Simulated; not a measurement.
**Na$_{2}$S: input, output and frames of a trajectory**

Computed with DFT PBE, scalar-relativistic, plane waves, PAW. The runs took a 420 eV cutoff, a shifted (0.5, 0.5, 0.5 steps) 2×2×2 mesh and Fermi–Dirac smearing (0.1 eV). The mesh is coarse. No spin polarisation.

18 atoms, starting at 1.04 times the perfect crystal's volume (space group P6_3/mmc, the cell as given, not relaxed at this level); Langevin thermostat and barostat at 1200 K (friction 0.02 fs⁻¹), target pressure 2 GPa; 37 steps of 6 fs. The run is short and not equilibrated. The steps keep the starting cell's plane waves. The time step is on the long side.

The calculation finished and met its thresholds.

It took 2.3 min on 4 threads of Arm Neoverse V2 (shared host), peak memory 1.1 GiB.

Command:
```bash
dft run input.yaml --threads 4 --pin off --max-ram 5120MiB --backend cpu --events-out ev --progress --plain --runs-dir out
```

Input:
```yaml
crystal:
  lattice:
    - [7.0873550463, -4.0918863438, 0.0]
    - [7.0873550463, 4.0918863438, 0.0]
    - [4.7249033642, 0.0, 6.7233055406]
  atoms:
    - { symbol: Na, position: [0.4166666667, 0.0833333333, 0.75] }
    - { symbol: Na, position: [0.75, 0.4166666667, 0.75] }
    - { symbol: Na, position: [0.0833333333, 0.75, 0.75] }
    - { symbol: Na, position: [0.9166666667, 0.25, 0.25] }
    - { symbol: Na, position: [0.25, 0.5833333333, 0.25] }
    - { symbol: Na, position: [0.5833333333, 0.9166666667, 0.25] }
    - { symbol: Na, position: [0.8333333333, 0.8333333333, 0.5] }
    - { symbol: Na, position: [0.1666666667, 0.1666666667, 0.5] }
    - { symbol: Na, position: [0.5, 0.5, 0.5] }
    - { symbol: Na, position: [0.0, 0.0, 0.0] }
    - { symbol: Na, position: [0.3333333333, 0.3333333333, 0.0] }
    - { symbol: Na, position: [0.6666666667, 0.6666666667, 0.0] }
    - { symbol: S, position: [0.5833333333, 0.25, 0.25] }
    - { symbol: S, position: [0.9166666667, 0.5833333333, 0.25] }
    - { symbol: S, position: [0.25, 0.9166666667, 0.25] }
    - { symbol: S, position: [0.75, 0.0833333333, 0.75] }
    - { symbol: S, position: [0.0833333333, 0.4166666667, 0.75] }
    - { symbol: S, position: [0.4166666667, 0.75, 0.75] }
basis:
  ecutwfc: 420
kpoints:
  mp_grid: { grid: [2, 2, 2], shift: [0.5, 0.5, 0.5] }
hamiltonian:
  xc: pbe
scf:
  occupations: { method: fermi_dirac, width: 0.1034 }
  lower_state_search: "off"
  convergence: { dr2_threshold: 1.0e-07 }
output:
  forces: true
  stress: true
md:
  timestep: 6.0
  n_steps: 37
  ensemble: npt_langevin
  temperature: 1200.0
  initial_velocities: maxwell_boltzmann
  seed: 13113
  friction: 0.02
  pressure: 2.0
```

Output (its end):
```
...
  E_kinetic    = 2096.122674
  E_local      = -16658.758131  (includes V_loc(G=0)·N_el)
  E_nonlocal   = 1553.120783
  E_hartree    = 6015.496605
  E_xc         = -1057.905753
  E_vxc        = -1135.484340  (∫ρ·V_xc dr)
  E_paw        = -6759.025866  (= ΣΔE_a)
  E_vpaw       = -505.930729  (= ΣTr[D̂ρ^β])
  E_aug_tail   = -0.000354  (compensation charges beyond the density's cutoff)
  E_ewald      = -8453.990900
  E_smearing   = -0.000042  (= −TS)
  E_closure    = 0.000000  (closes the sum)
  Σ components = -23264.940985   (vs F -23264.940985, Δ=0.00e0)
--- Forces (eV/Å), atoms counted from 1 ---
  atom   1  Na    -1.31725761     0.61807580     0.49812842
  atom   2  Na     0.43134179    -0.15818535     0.15846530
  atom   3  Na    -0.26043219    -0.10336398    -0.08610643
  atom   4  Na     0.32295924    -0.74372335    -0.49782988
  atom   5  Na    -0.22642077     0.77635981     0.10532143
  atom   6  Na    -0.12021102     1.04415833    -0.39689609
  atom   7  Na     0.27630100     0.02097551    -0.40882219
  atom   8  Na     0.21789324    -0.01229471    -0.24724654
  atom   9  Na    -0.05483413     0.25781891     0.38519911
  atom  10  Na     0.43277422    -0.00003400     0.19469732
  atom  11  Na    -0.44377991     0.22967479     0.33579196
  atom  12  Na     0.00153907     0.00693706    -0.53596046
  atom  13  S      0.31045734    -0.99173517     0.41306490
  atom  14  S     -1.03176464    -0.03592407     0.30032863
  atom  15  S      0.43320574     0.10613388     0.96153893
  atom  16  S      0.40932705    -1.21775591    -0.80392286
  atom  17  S      0.15741228     0.86740019     0.09412222
  atom  18  S      0.46149605    -0.66451452    -0.46985221
  max |Σ_I F_I| component: 2.16e-5 eV/Å
--- Stress (GPa, compression-positive) ---
        1.508011      -0.355749      -0.206160
       -0.355749      -0.025167      -0.239566
       -0.206160      -0.239566       1.725502
  P = ⅓ Tr σ = 1.0694 GPa (10.694 kbar)
--- MD trajectory: 37 steps, t = 0.0 → 222.0 fs ---
  final state: T = 1083.3 K   F+E_penalty+E_count = -23264.94099161 eV   E_kin = 2.520599 eV
  conserved energy: peak-to-peak 2.265e-2 eV (1.259e-3 eV/atom) over 222.0 fs
  cell: V = 394.5295 Å³ at the end; means of 38 rows, the approach among them: V = 388.5200 Å³, P_inst = 1.5828 GPa
  mean static stress (GPa): xx 1.1165  yy 0.3915  zz 1.2746  yz -0.3847  xz 0.1041  xy -0.5582
  the result is of one more SCF, on plane waves selected at the last cell: its energy does not rank with the rows'
```

Frames along the run (Å, eV/Å; dE is the potential energy from the first frame):

```xyz
18
Lattice="7.087 -4.092 0.000 7.087 4.092 0.000 4.725 0.000 6.723" Properties=species:S:1:pos:R:3:forces:R:3 pbc="T T T" time_fs=0.00 dE_eV=0.0000 T_K=1133
Na    7.087   -1.364    5.042    0.000    0.000    0.000
Na   11.812   -1.364    5.042    0.000    0.000    0.000
Na    9.450    2.728    5.042    0.000    0.000    0.000
Na    9.450   -2.728    1.681    0.000    0.000    0.000
Na    7.087    1.364    1.681    0.000    0.000    0.000
Na   11.812    1.364    1.681    0.000    0.000    0.000
Na   14.175    0.000    3.362    0.000    0.000    0.000
Na    4.725    0.000    3.362    0.000    0.000    0.000
Na    9.450    0.000    3.362    0.000    0.000    0.000
Na    0.000    0.000    0.000    0.000    0.000    0.000
Na    4.725    0.000    0.000    0.000    0.000    0.000
Na    9.450    0.000    0.000    0.000    0.000    0.000
S     7.087   -1.364    1.681    0.000   -0.004    0.000
S    11.812   -1.364    1.681    0.000   -0.004    0.000
S     9.450    2.728    1.681    0.000   -0.004    0.000
S     9.450   -2.728    5.042    0.000    0.004    0.000
S     7.087    1.364    5.042    0.000    0.004    0.000
S    11.812    1.364    5.042    0.000    0.004    0.000
18
Lattice="7.083 -4.089 0.000 7.083 4.089 0.000 4.722 0.000 6.719" Properties=species:S:1:pos:R:3:forces:R:3 pbc="T T T" time_fs=18.00 dE_eV=0.4969 T_K=1111
Na    7.137   -1.416    5.262   -0.535   -0.045   -0.092
Na   11.861   -1.348    5.009   -0.137    0.092    0.185
Na    9.434    2.653    5.015    0.078    0.320    0.083
Na    9.473   -2.614    1.502    0.044   -0.274    0.225
Na    7.105    1.454    1.657    0.116   -0.724   -0.065
Na   11.735    1.312    1.705    0.289    0.199    0.114
Na   14.189    0.033    3.413    0.025    0.246   -0.037
Na    4.597    0.152    3.417    0.181   -0.253    0.003
Na    9.409   -0.113    3.533   -0.155    0.058   -0.201
Na    0.156    0.009    0.238   -0.219   -0.001   -0.376
Na    4.638   -0.040    0.007    0.318   -0.006    0.120
Na    9.494   -0.180    0.059   -0.096    0.313   -0.048
S     7.041   -1.350    1.808    0.180   -0.113   -0.243
S    12.002   -1.327    1.496   -0.830   -0.016    0.355
S     9.439    2.615    1.594    0.161    0.590    0.179
S     9.410   -2.651    4.960    0.402   -0.313   -0.078
S     7.086    1.273    5.113   -0.036    0.401    0.121
S    11.759    1.427    5.146    0.216   -0.473   -0.244
18
Lattice="7.069 -4.081 0.000 7.069 4.081 0.000 4.712 0.000 6.705" Properties=species:S:1:pos:R:3:forces:R:3 pbc="T T T" time_fs=42.00 dE_eV=1.4106 T_K=849
Na    7.003   -1.621    5.425    0.167    0.594   -0.205
Na   11.696   -1.141    5.040    0.342   -0.525    0.316
Na    9.420    2.771    4.947    0.154   -0.115    0.172
Na    9.601   -2.569    1.360   -0.167   -0.224    0.378
Na    7.180    1.423    1.838    0.022   -0.655    0.037
Na   11.879    1.106    1.733   -0.141    0.963    0.121
Na   14.172    0.114    3.491    0.079    0.302   -0.090
Na    4.518    0.308    3.388    0.325   -0.367    0.127
Na    9.302   -0.228    3.698   -0.438    0.286   -0.448
Na    0.474   -0.097    0.451   -0.718    0.239   -0.798
Na    4.675   -0.074    0.063    0.243    0.005    0.155
Na    9.481   -0.195    0.100   -0.128    0.294    0.041
S     7.090   -1.301    1.927    0.199   -0.380   -0.506
S    12.070   -1.384    1.345   -0.685   -0.223    0.580
S     9.488    2.630    1.559    0.647    0.132    0.616
S     9.357   -2.640    4.899    0.447   -0.319    0.089
S     7.095    1.139    5.229   -0.108    0.856   -0.155
S    11.753    1.502    5.189   -0.244   -0.863   -0.430
18
Lattice="7.072 -4.083 0.000 7.072 4.083 0.000 4.715 0.000 6.709" Properties=species:S:1:pos:R:3:forces:R:3 pbc="T T T" time_fs=60.00 dE_eV=1.7488 T_K=713
Na    6.946   -1.640    5.437    0.952    0.796   -0.193
Na   11.644   -1.177    5.027    0.644   -0.641    0.262
Na    9.592    2.833    4.956   -0.102   -0.360    0.271
Na    9.624   -2.545    1.344    0.101   -0.226    0.367
Na    7.193    1.401    2.010    0.376   -0.410    0.201
Na   12.010    1.106    1.816   -0.404    0.649    0.029
Na   14.194    0.180    3.482    0.202    0.143    0.114
Na    4.612    0.286    3.320    0.217   -0.249    0.197
Na    9.272   -0.325    3.725   -0.445    0.504   -0.385
Na    0.612   -0.187    0.543   -1.680    0.818   -1.330
Na    4.794   -0.123    0.160    0.096    0.111   -0.038
Na    9.378   -0.192    0.122   -0.064    0.265   -0.091
S     7.211   -1.277    1.892   -0.112   -0.365   -0.420
S    12.161   -1.450    1.305   -0.696    0.170    0.525
S     9.509    2.762    1.508    1.551   -0.864    1.168
S     9.454   -2.693    4.805   -0.012   -0.123    0.280
S     7.139    1.195    5.264   -0.084    0.609   -0.396
S    11.847    1.406    5.105   -0.540   -0.826   -0.561
18
Lattice="7.072 -4.083 0.000 7.072 4.083 0.000 4.715 0.000 6.709" Properties=species:S:1:pos:R:3:forces:R:3 pbc="T T T" time_fs=78.00 dE_eV=1.6998 T_K=1043
Na    7.088   -1.540    5.444    0.136    0.285   -0.352
Na   11.741   -1.421    5.027    0.840    0.088    0.183
Na    9.833    2.844    4.928   -0.747   -0.232    0.383
Na    9.597   -2.504    1.504    0.330   -0.275    0.097
Na    7.231    1.411    2.035    0.729   -0.180    0.346
Na   12.124    1.173    1.944   -0.596    0.234    0.000
Na   14.258    0.155    3.429    0.258    0.047    0.445
Na    4.723    0.191    3.248    0.193   -0.146    0.111
Na    9.229   -0.405    3.803   -0.171    0.933   -0.395
Na    0.525   -0.245    0.499   -1.241    0.586   -1.197
Na    4.873   -0.187    0.171    0.155    0.356   -0.116
Na    9.366   -0.131    0.179    0.063    0.152   -0.271
S     7.305   -1.172    1.949   -0.406   -0.620   -0.447
S    12.214   -1.546    1.317   -0.690    0.774    0.454
S     9.636    2.934    1.398    1.018   -1.132    1.333
S     9.541   -2.707    4.772   -0.183   -0.496    0.364
S     7.215    1.278    5.322   -0.159    0.512   -0.566
S    11.873    1.347    4.965    0.472   -0.886   -0.373
18
Lattice="7.068 -4.081 0.000 7.068 4.081 0.000 4.712 0.000 6.705" Properties=species:S:1:pos:R:3:forces:R:3 pbc="T T T" time_fs=102.00 dE_eV=1.6387 T_K=762
Na    7.210   -1.374    5.381   -0.320   -0.223   -0.345
Na   11.942   -1.638    5.072    0.445    0.509   -0.025
Na    9.840    2.832    4.885   -0.823   -0.238    0.290
Na    9.641   -2.620    1.809   -0.292    0.025   -0.131
Na    7.401    1.487    2.118    0.121   -0.095    0.126
Na   12.072    1.360    1.969   -0.422   -0.162    0.010
Na   14.242    0.085    3.398    0.110    0.186    0.461
Na    4.812    0.158    3.103    0.213   -0.171    0.138
Na    9.285   -0.392    3.879    0.206    0.992   -0.635
Na    0.259   -0.327    0.218   -0.138    0.094   -0.351
Na    5.046   -0.208   -0.030    0.165    0.556    0.290
Na    9.451   -0.174    0.215    0.153   -0.023   -0.155
S     7.425   -1.144    2.030   -0.705   -0.449   -0.457
S    11.994   -1.712    1.413    1.027    1.195    0.217
S     9.807    3.029    1.325   -0.338   -1.292    0.705
S     9.663   -2.726    4.720   -0.299   -0.580    0.687
S     7.280    1.403    5.364    0.086    0.208   -0.839
S    11.805    1.247    4.827    0.812   -0.529    0.014
18
Lattice="7.065 -4.079 0.000 7.065 4.079 0.000 4.710 0.000 6.702" Properties=species:S:1:pos:R:3:forces:R:3 pbc="T T T" time_fs=120.00 dE_eV=1.4355 T_K=1237
Na    7.205   -1.230    5.311    0.024   -0.288   -0.220
Na   12.060   -1.516    5.016   -0.542    0.207   -0.166
Na    9.747    2.909    4.945   -0.564   -0.764    0.072
Na    9.731   -2.653    1.835   -0.813   -0.084    0.018
Na    7.470    1.514    2.213    0.050   -0.042    0.033
Na   12.063    1.490    1.971   -0.350   -0.405   -0.229
Na   14.161    0.076    3.323    0.216    0.224    0.392
Na    4.949    0.046    3.074   -0.024    0.123    0.200
Na    9.552   -0.208    3.862   -0.089    0.139   -0.728
Na    0.061   -0.343   -0.047    0.028    0.097    0.172
Na    5.156   -0.089   -0.097    0.033    0.339    0.544
Na    9.463   -0.213    0.294    0.173    0.197   -0.171
S     7.377   -1.149    2.023   -0.201   -0.251   -0.140
S    11.996   -1.710    1.508    1.333    1.247   -0.049
S     9.826    2.983    1.361   -0.487   -1.003    0.154
S     9.732   -2.753    4.747   -0.108    0.412    0.526
S     7.235    1.643    5.305    0.917   -0.632   -0.674
S    11.794    1.141    4.733    0.403    0.485    0.266
18
Lattice="7.067 -4.080 0.000 7.067 4.080 0.000 4.711 0.000 6.704" Properties=species:S:1:pos:R:3:forces:R:3 pbc="T T T" time_fs=144.00 dE_eV=1.6640 T_K=1081
Na    7.226   -1.063    5.178    0.210   -0.396    0.019
Na   12.078   -1.260    4.916   -0.154   -1.914    0.082
Na    9.601    2.957    4.984   -0.058   -0.557   -0.071
Na    9.730   -2.775    1.773   -0.224    0.115    0.016
Na    7.518    1.617    2.334    0.008   -0.386   -0.218
Na   12.034    1.629    2.035   -0.244   -0.708   -0.394
Na   14.168    0.139    3.355    0.296    0.283    0.048
Na    4.985    0.106    3.110   -0.058    0.368    0.040
Na    9.848   -0.029    3.755   -0.587   -0.233   -0.889
Na   -0.111   -0.318   -0.257    0.230    0.180    0.536
Na    5.365    0.018   -0.193   -0.108    0.130    0.909
Na    9.509   -0.286    0.441    0.081    0.457   -0.375
S     7.219   -1.140    1.880    0.489    0.014    0.076
S    12.235   -1.466    1.560   -0.420    0.376   -0.128
S     9.725    2.781    1.358   -0.054   -0.111    0.030
S     9.759   -2.687    4.791    0.172    0.556   -0.012
S     7.283    1.833    5.079    0.516   -1.047    0.042
S    11.978    1.041    4.759   -0.095    2.873    0.289
18
Lattice="7.074 -4.084 0.000 7.074 4.084 0.000 4.716 0.000 6.711" Properties=species:S:1:pos:R:3:forces:R:3 pbc="T T T" time_fs=162.00 dE_eV=1.5952 T_K=1349
Na    7.215   -1.174    5.119    0.296   -0.169    0.125
Na   12.095   -1.295    4.809    0.015   -0.387    0.009
Na    9.654    2.868    4.937    0.046    0.037   -0.061
Na    9.687   -2.828    1.770   -0.147   -0.059   -0.151
Na    7.692    1.540    2.486   -0.586   -0.225   -0.940
Na   11.988    1.622    2.079    0.226   -0.427   -0.407
Na   14.192    0.150    3.355    0.192    0.250   -0.085
Na    5.009    0.300    3.084    0.124    0.096   -0.123
Na    9.873   -0.080    3.537   -0.162   -0.027   -0.484
Na   -0.117   -0.184   -0.332    0.305    0.176    0.517
Na    5.572    0.066   -0.366   -0.328    0.012    1.212
Na    9.571   -0.239    0.450    0.005    0.355   -0.558
S     7.167   -1.064    1.774    0.654   -0.288    0.122
S    12.425   -1.308    1.502   -0.911    0.016    0.125
S     9.708    2.594    1.361    0.165    0.579   -0.093
S     9.824   -2.571    4.740   -0.121   -0.196   -0.179
S     7.290    1.835    4.937    0.454   -0.949    1.013
S    12.048    1.226    4.781   -0.227    1.207   -0.041
18
Lattice="7.089 -4.093 0.000 7.089 4.093 0.000 4.726 0.000 6.725" Properties=species:S:1:pos:R:3:forces:R:3 pbc="T T T" time_fs=180.00 dE_eV=2.3785 T_K=1057
Na    7.309   -1.236    5.085    0.273    0.065    0.226
Na   12.127   -1.335    4.675   -0.219    0.741   -0.117
Na    9.703    2.710    4.823   -0.327    0.578    0.066
Na    9.585   -2.819    1.712   -0.047   -0.246   -0.136
Na    7.931    1.369    2.485   -1.901    0.293   -0.488
Na   11.934    1.639    2.101    1.102   -0.407   -0.487
Na   14.212    0.170    3.406    0.139    0.105   -0.189
Na    5.026    0.352    3.071    0.229    0.024   -0.188
Na    9.852   -0.043    3.255    0.381   -0.378    0.123
Na   -0.083   -0.083   -0.389    0.228    0.198    0.303
Na    5.657    0.084   -0.471   -0.219    0.021    0.990
Na    9.471   -0.190    0.411    0.209    0.266   -0.915
S     7.166   -0.954    1.628    0.498   -0.869    0.153
S    12.613   -1.170    1.477   -1.196   -0.176    0.363
S     9.740    2.479    1.425    0.336    1.255   -0.560
S     9.890   -2.471    4.667   -0.623   -0.428   -0.325
S     7.185    1.723    4.863    1.113   -0.796    1.215
S    12.061    1.549    4.754    0.023   -0.247   -0.036
18
Lattice="7.103 -4.101 0.000 7.103 4.101 0.000 4.736 0.000 6.739" Properties=species:S:1:pos:R:3:forces:R:3 pbc="T T T" time_fs=204.00 dE_eV=2.2421 T_K=1303
Na    7.628   -1.259    5.191   -0.674    0.350    0.405
Na   12.096   -1.342    4.520    0.459    0.644   -0.167
Na    9.705    2.783    4.631   -0.377    0.261   -0.020
Na    9.308   -2.779    1.609    0.313   -0.435   -0.176
Na    7.790    1.237    2.363   -1.142    1.377   -0.413
Na   11.995    1.398    2.087    0.717    0.281   -0.414
Na   14.230    0.160    3.616    0.113    0.049   -0.320
Na    5.034    0.221    3.136    0.128   -0.112   -0.289
Na    9.782   -0.090    2.952    0.474   -0.424    0.498
Na   -0.170    0.139   -0.397    0.156   -0.073    0.371
Na    5.669    0.181   -0.459   -0.263    0.218    0.526
Na    9.286   -0.006    0.216    0.353    0.246   -1.017
S     7.190   -0.966    1.397    0.198   -1.396    0.274
S    12.612   -1.194    1.593   -0.805   -0.033    0.184
S     9.807    2.483    1.332   -0.038    0.595    0.337
S     9.892   -2.361    4.713   -0.671   -0.936   -0.580
S     7.185    1.525    4.830    0.741   -0.013    1.007
S    12.111    1.798    4.804    0.316   -0.598   -0.207
18
Lattice="7.115 -4.108 0.000 7.115 4.108 0.000 4.743 0.000 6.749" Properties=species:S:1:pos:R:3:forces:R:3 pbc="T T T" time_fs=222.00 dE_eV=2.0052 T_K=1083
Na    7.804   -1.186    5.240   -1.317    0.618    0.498
Na   12.096   -1.228    4.357    0.431   -0.158    0.158
Na    9.642    2.836    4.513   -0.260   -0.103   -0.086
Na    9.331   -2.728    1.640    0.323   -0.744   -0.498
Na    7.580    1.354    2.179   -0.226    0.776    0.105
Na   12.143    1.234    2.009   -0.120    1.044   -0.397
Na   14.261    0.311    3.723    0.276    0.021   -0.409
Na    5.024    0.043    3.177    0.218   -0.012   -0.247
Na    9.814   -0.319    2.796   -0.055    0.258    0.385
Na   -0.255    0.174   -0.391    0.433    0.000    0.195
Na    5.701    0.256   -0.411   -0.444    0.230    0.336
Na    9.313    0.216    0.035    0.002    0.007   -0.536
S     7.254   -1.019    1.281    0.310   -0.992    0.413
S    12.620   -1.248    1.531   -1.032   -0.036    0.300
S     9.747    2.614    1.192    0.433    0.106    0.962
S     9.826   -2.387    4.713    0.409   -1.218   -0.804
S     7.250    1.368    4.904    0.157    0.867    0.094
S    12.077    1.811    4.814    0.461   -0.665   -0.470
```